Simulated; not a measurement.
The calculation used DFT PBE, scalar-relativistic, plane waves, PAW. All cells share a 420 eV cutoff and Γ-centred k meshes spaced at most 0.3 Å⁻¹ (0.19 for metals, 2π included).

These are static lattice energies at zero pressure. The comparison covers the computed candidates alone. The k mesh leaves about 4 meV/atom of noise in metals. No run is spin-polarised.

7 distinct structures were compared, and 2 of them are shown here.

Problem. Order these relaxed structures of NbC by energy, lowest first, with the energy over the lowest of them.
A.

```xyz
2
Lattice="0.0000 2.2425 2.2425 2.2425 0.0000 2.2425 2.2425 2.2425 0.0000" Properties=species:S:1:pos:R:3 pbc="T T T"
Nb    0.0000    0.0000    0.0000
C     2.2425    2.2425    2.2425
```

B.

```xyz
2
Lattice="1.9095 -2.0370 0.0000 1.9095 2.0370 0.0000 0.0000 0.0000 2.8025" Properties=species:S:1:pos:R:3 pbc="T T T"
Nb    0.0000    0.0000    0.0000
C     1.9095    0.0000    1.4013
```

Solution. A (0 meV/atom), B (931 meV/atom).

Cost: 7 runs of about 11 core-minutes in all, on Arm Neoverse V1 (shared hosts).